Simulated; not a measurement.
## Notes on Ca2CuBr2O2

```
Cu O Ca Br
1.0
     0.00000    3.87871    0.00000
     1.93936   -1.93936    8.64027
    -3.87871    0.00000   17.28053
Cu O Ca Br
2 4 4 4
Direct
  0.00000 0.00000 0.00000
  0.50000 0.00000 0.50000
  0.00000 0.00000 0.50000
  0.50000 0.00000 0.00000
  0.25000 0.50000 0.75000
  0.75000 0.50000 0.25000
  0.20485 0.40970 0.20485
  0.70485 0.40970 0.70485
  0.29515 0.59030 0.29515
  0.79515 0.59030 0.79515
  0.08535 0.17070 0.08535
  0.58535 0.17070 0.58535
  0.41465 0.82930 0.41465
  0.91465 0.82930 0.91465
```

Level: PBE, with U_eff = 1.48 eV on Cu d, U_eff = 3.39 eV on O p (atomic projectors), collinear spin; 420 eV; 5×5×3 Γ-centred mesh; fermi-dirac occupations (width 0.1023 eV); the program, fixed geometry.

No atom carries over 0.3 μB, and the net moment is 0.00 μB a cell; the state need not be the lowest.

(1) What do density and ELF say about some of the short contacts?

(2) Is the cell too large or too small?

(3) Which atom feels the largest force, and which way?

(4) Is there a gap?

Origin: a database entry at a rescaled volume. Caveats: the k mesh is coarse if the cell is a metal.

Answers

(1) Cu–O at 1.94 Å: least valence density 0.65 e/Å³ and ELF 0.20 there. Ca–O at 2.49 Å: least valence density 0.21 e/Å³ and ELF 0.08 there. Br–Cu at 2.95 Å: least valence density 0.16 e/Å³ and ELF 0.12 there. Both are smooth PAW fields, read partly inside the augmentation spheres.

(2) The pressure is 0.8 GPa (compression positive), so with the atoms held at these fractions the cell would first expand. The principal stresses 0.4, 0.5, 1.6 GPa differ, so its shape would change too.

(3) The largest is on Ca8 (and as large on other atoms): 0.19 eV/Å, components (0.00, 0.00, 0.19). It makes 51° with the line to a nearest neighbour, O5 at 2.49 Å.

(4) It is a metal, with about 2.1 states/eV a cell as the mean within 0.25 eV of the Fermi level, mostly Cu d (52 %) and O p (32 %).

The run behind this (14 atoms in its input) took 1.8 min of wall time on 2 threads (processor not recorded). The program was a development build.
